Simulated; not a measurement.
The system is YbP.

```
Yb P
1.0
     0.00000    2.77575    2.77575
     2.77575    0.00000    2.77575
     2.77575    2.77575    0.00000
Yb P
1 1
Direct
  0.50000 0.50000 0.50000
  0.00000 0.00000 0.00000
```

Base run:

```yaml
Program: an electronic-structure code
Functional: r2SCAN
Potentials_or_basis: all-electron LAPW, scalar-relativistic
Cutoff: 241 eV (chosen from the basis error)
Basis_error_allowed: 0.001 eV/atom
k_mesh: 8 × 8 × 8
Occupations: fermi-dirac, width 0.05 eV
Spin: collinear spin, ferromagnetic start
Starting_moments: "[1.0, 0.0] μB"
```

Its results: pressure 2.2 GPa; net moment 0.62 μB per cell.

Question: The run is repeated on the same cell with these changes: functional from r2SCAN to PBEsol. What comes out?

Answer: Pressure -1.3 GPa; net moment 0.00 μB per cell.

Caveats: an open f shell can end in a state above the lowest; the starting moments weren't kept (some runs).

Wall times with 2 atoms in the input: PBEsol band structure, 42 s; r2SCAN band structure, 67 s. They ran on 2 threads of Arm Neoverse V1. The times give a sense of scale, and aren't a controlled comparison. The hosts were shared with other jobs. The program was a development build.
